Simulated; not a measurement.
Zone-centre modes in Rb2CaH4

The calculation used DFT PBEsol, scalar-relativistic, plane waves, PAW. Settings: plane waves to 420 eV, k-mesh 8×8×8 (Γ-centred), Gaussian smearing 0.05 eV. No spin polarisation.

The starting cell (relaxed at this level; it needn't be the usual structure):

```xyz
7
Lattice="-2.2197 2.2197 7.2902 2.2197 -2.2197 7.2902 2.2197 2.2197 -7.2902" Properties=species:S:1:pos:R:3 pbc="T T T"
Rb    0.0000    0.0000    5.1379
Rb    0.0000    0.0000    9.4424
Ca    0.0000    0.0000    0.0000
H     0.0000    0.0000    2.2826
H     0.0000    0.0000   12.2977
H     0.0000    2.2197    0.0000
H     2.2197    0.0000    0.0000
```

Harmonic modes by finite displacements of 0.02 Å, without the LO–TO term.

Task: At this geometry, is the structure stable against these modes?

Result: Yes: no mode is imaginary beyond 10 cm⁻¹, and only the three translations lie near zero.

Task: List the wavenumbers in cm⁻¹.

Result: 0, 0, 0, 58, 58, 92, 114, 114, 130, 351, 351, 421, 421, 427, 427, 429, 557, 857, 955, 1173, 1173.

Cost: 1 run of about 3.2 core-minutes, on Arm Neoverse V2 (shared hosts).